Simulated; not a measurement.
**Cu3Au (Pm-3m): a single-point run**

The task is a single-point run on Cu3Au (Pm-3m). The structure is shown as the input types it.

Program: an electronic-structure code. Level of theory: Kohn-Sham DFT, with the functional, basis and potentials that each input names. These are calculated values, not measurements.

2 further runs of the same task are left out: 1 for a known fault of the program, 1 set aside as unsound or not needed. Runs told in other sessions of the task aren't counted.

## (1) The starting structure

Symmetry: Pm-3m, No. 221, cubic system. Conventional cell: a = 3.779 Å, b = 3.779 Å, c = 3.779 Å, α = 90.00°, β = 90.00°, γ = 90.00°. Cu (site symmetry 4/mmm) has 8 Cu at 2.67 Å and 4 Au at 2.67 Å in its first shell of neighbours. Au (site symmetry m-3m) has 12 Cu at 2.67 Å in its first shell of neighbours.

Coordinates:

```cif
data_structure
_symmetry_space_group_name_H-M 'Pm-3m'
_symmetry_Int_Tables_number 221
_cell_length_a 3.7792
_cell_length_b 3.7792
_cell_length_c 3.7792
_cell_angle_alpha 90.000
_cell_angle_beta 90.000
_cell_angle_gamma 90.000
_cell_volume 53.98
loop_
_atom_site_label
_atom_site_type_symbol
_atom_site_symmetry_multiplicity
_atom_site_Wyckoff_symbol
_atom_site_fract_x
_atom_site_fract_y
_atom_site_fract_z
_atom_site_occupancy
Cu1 Cu 3 c 0.00000 0.50000 0.50000 1
Au1 Au 1 a 0.00000 0.00000 0.00000 1
```

## (2) Input and run

File input.yaml:

```yaml
crystal:
  lattice:
    - [3.7791936587, 0.0, 0.0]
    - [0.0, 3.7791936587, 0.0]
    - [0.0, 0.0, 3.7791936587]
  atoms:
    - { symbol: Cu, position: [0.0, 0.5, 0.5] }
    - { symbol: Cu, position: [0.5, 0.0, 0.5] }
    - { symbol: Cu, position: [0.5, 0.5, 0.0] }
    - { symbol: Au, position: [0.0, 0.0, 0.0] }
basis:
  ecutwfc: 420
  ecutrho_ratio: 4
kpoints:
  mp_grid: { grid: [10, 10, 10] }
hamiltonian:
  xc: pbe
  hubbard: { sites: [{ species: Au, l: d, u_eff: -5.0 }] }
scf:
  occupations: { method: gaussian, width: 0.05 }
  max_iter: 60
output:
  forces: true
  stress: true
```

Started as:

```bash
dft run input.yaml --threads 4 --pin off --max-ram 7168MiB --backend cpu --events-out ev --progress --plain --runs-dir out
```

Q: Will this input give a usable result? If not, why, and what should change?

The program finished normally. Convergence says nothing about whether the input makes sense.

In the input, hamiltonian.hubbard.sites is [{species: Au, l: d, u_eff: -5.0}]. The U is negative: it rewards fractional occupations of the shell, where a positive U penalises them, and shifts its filled levels up and its empty ones down.

The test: delete hamiltonian.hubbard.sites.

Of two timed runs behind this (inputs of 4 atoms), the shorter needed 0.96 s of wall time and the longer 1.8 s, on 4 threads of Intel Xeon 6975P-C (Granite Rapids). For example: PBE single point, 0.96 s. The hosts were shared with other jobs. The program was a development build.
